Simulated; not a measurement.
Set up this calculation, as the native input.

```yaml
Task: single point
Functional: PBE
Potentials_or_basis: built-in PAW
Cutoff: "420 eV (not typed: the program's choice for these potentials)"
k_mesh: 7 × 7 × 7
Occupations: fermi-dirac, width 0.05 eV
Spin: collinear spin, ferromagnetic start
Starting_moments: "[0.0, 2.0, 2.0, 2.0] μB"
```

Crystal: V3Pt.

```
Pt V
1.0
     3.91800    0.00000    0.00000
     0.00000    3.91800    0.00000
     0.00000    0.00000    3.91800
Pt V
1 3
Direct
  0.00000 0.00000 0.00000
  0.50000 0.50000 0.00000
  0.50000 0.00000 0.50000
  0.00000 0.50000 0.50000
```

These files were run (other wordings do the same):

input.yaml

```yaml
crystal:
  lattice:
    - [3.918, 0.0, 0.0]
    - [0.0, 3.918, 0.0]
    - [0.0, 0.0, 3.918]
  atoms:
    - { symbol: Pt, position: [0.0, 0.0, 0.0] }
    - { symbol: V, position: [0.5, 0.5, 0.0], spin: 2.0 }
    - { symbol: V, position: [0.5, 0.0, 0.5], spin: 2.0 }
    - { symbol: V, position: [0.0, 0.5, 0.5], spin: 2.0 }
hamiltonian:
  xc: pbe
  pseudopotentials: { kind: paw }
magnetization:
  spin_polarized: true
kpoints:
  mp_grid: { grid: [7, 7, 7] }
scf:
  occupations: { method: fermi_dirac, width: 0.05 }
output:
  forces: true
  stress: true
  eigenvalues: true
```

Potentials or basis: built-in PAW.

The run is started by

```bash
$ dft run input.yaml --threads 2 --pin off --max-ram 5120MiB --backend cpu --events-out ev --progress --plain --runs-dir out
```

It gave:

```json
{"Pressure": "-12.0 GPa", "Band gap on the k mesh": "none (metal or under the smearing width)", "Net moment": "1.09 μB per cell", "Absolute moment": "1.09 μB per cell", "Site moments": "Pt +0.03; V +0.31 μB"}
```

Wall time 4.9 s on 2 threads of Intel(R) Xeon(R) Processor @ 2.70GHz, with other jobs on the host, peak memory 0.47 GiB.
